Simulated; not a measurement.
Runs of the program on MnPt. The structure is tetragonal, space group P4/mmm (No. 123). Conventional cell: a = 2.830 Å, b = 2.830 Å, c = 3.660 Å, α = 90.00°, β = 90.00°, γ = 90.00°. Pt (site symmetry 4/mmm) is surrounded by 8 Mn at 2.71 Å and 4 Pt at 2.83 Å. Mn (site symmetry 4/mmm) has 8 Pt at 2.71 Å and 4 Mn at 2.83 Å as nearest neighbours.

```csv
level,potentials or basis,spin,k mesh,pressure (GPa),moment (μB)
PBEsol,"all-electron LAPW, relativistic spinors","non-collinear, ferromagnetic start, SOC",7 × 7 × 5,-5.2,4.07
PBEsol,"all-electron LAPW, scalar-relativistic","collinear, ferromagnetic start",9 × 9 × 7,-4.1,(a)
PBEsol,"all-electron LAPW, scalar-relativistic","collinear, ferromagnetic start",7 × 7 × 5,(b),4.11
LDA,"all-electron LAPW, scalar-relativistic","collinear, ferromagnetic start",9 × 9 × 7,-11.4,4.00
```

Alike in all rows: task band structure; cell as given; cutoff (eV) 266; smearing fermi-dirac 0.05 eV; basis error allowed 0.001 eV/atom.

Task: Estimate the missing entries.

Result: (a) 4.14; (b) -4.4.

Caveats: the k mesh is thin for a metal, which can move the energy by tens of meV per atom (some runs); the magnetic state may not be the lowest (some runs).

Not every run made on this cell is shown here.

Wall-clock times with 2 atoms in the input: PBEsol band structure (2 runs), 25 to 43 s each; LDA band structure, 42 s; PBEsol band structure with spin-orbit coupling, 3.3 min. They ran on 2 threads of Arm Neoverse V1. The times give a sense of scale, and aren't a controlled comparison. The hosts were shared, and the program was a development build.
